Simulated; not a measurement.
# NiTe2: computed DOS

```yaml
crystal:
  lattice:
    - [3.86100, 0.00000, 0.00000]
    - [-1.93050, 3.34372, 0.00000]
    - [0.00000, 0.00000, 5.29700]
  atoms:
    - { symbol: Ni, position: [0.00000, 0.00000, 0.00000] }
    - { symbol: Te, position: [0.33333, 0.66667, 0.25000] }
    - { symbol: Te, position: [0.66667, 0.33333, 0.75000] }
```

The cell is COD entry 9009113, as deposited and not checked against the literature; nothing was relaxed. It differs from other determinations.

Spin–orbit coupling is left out, though it moves levels of the heavy atoms by tenths of an eV or more.

Method: DFT, PBE, all-electron LAPW, scalar-relativistic.

Settings: a Γ-centred 12×12×8 k mesh, Fermi–Dirac smearing of 0.03 eV, basis error target 1 meV/atom, spin-polarised from start moments Ni1 1.5 μB (the moments died away, and the run ended non-magnetic).

States per eV and cell, averaged over 0.6 eV, from -6.4 to 6.0 eV, with energies (bin centres) from the Fermi level; empty bins are left out. The partial columns, the largest 4 alone, are projections on Löwdin-orthogonalised atomic shells (those that the program's projection atoms carry: the occupied ones and, for some elements, an empty d or f shell; other empty shells have no column), summed over atoms of an element. Weights on diffuse s and p shells depend on that basis and aren't pure angular character.

| E (eV) | total | Te 5p | Ni 3d | Ni 4s | Te 5s |
| --- | --- | --- | --- | --- | --- |
| -6.2 | 0.41 | 0.32 | 0.02 | 0.05 | 0.01 |
| -5.6 | 2.05 | 1.61 | 0.13 | 0.21 | 0.08 |
| -5.0 | 1.79 | 1.40 | 0.20 | 0.08 | 0.09 |
| -4.4 | 1.71 | 1.24 | 0.28 | 0.08 | 0.09 |
| -3.8 | 2.52 | 1.54 | 0.80 | 0.06 | 0.07 |
| -3.2 | 4.11 | 1.97 | 1.96 | 0.06 | 0.06 |
| -2.6 | 4.22 | 1.51 | 2.55 | 0.03 | 0.05 |
| -2.0 | 6.57 | 0.86 | 5.48 | 0.07 | 0.04 |
| -1.4 | 3.67 | 1.25 | 2.25 | 0.03 | 0.06 |
| -0.8 | 1.71 | 1.02 | 0.57 | 0.01 | 0.04 |
| -0.2 | 1.43 | 0.88 | 0.44 | 0.01 | 0.04 |
| 0.4 | 1.99 | 1.24 | 0.60 | 0.02 | 0.05 |
| 1.0 | 1.96 | 1.35 | 0.49 | 0.02 | 0.03 |
| 1.6 | 2.30 | 1.73 | 0.47 | 0.02 | 0.02 |
| 2.2 | 0.24 | 0.20 | 0.03 | 0.00 | 0.00 |
| 3.4 | 0.38 | 0.07 | 0.02 | 0.14 | 0.01 |
| 4.0 | 1.13 | 0.22 | 0.03 | 0.38 | 0.02 |
| 4.6 | 1.46 | 0.22 | 0.02 | 0.33 | 0.02 |
| 5.2 | 1.61 | 0.15 | 0.02 | 0.21 | 0.02 |
| 5.8 | 1.63 | 0.10 | 0.02 | 0.15 | 0.02 |

Question: Where is the centre of the filled Ni 3d states between -14 eV and the top of the filled states?

Answer: -2.35 eV from the Fermi level.

Time and hardware: the run behind this (3 atoms in its input) took 5.1 min of wall time on one thread (processor not recorded). The program was a development build.
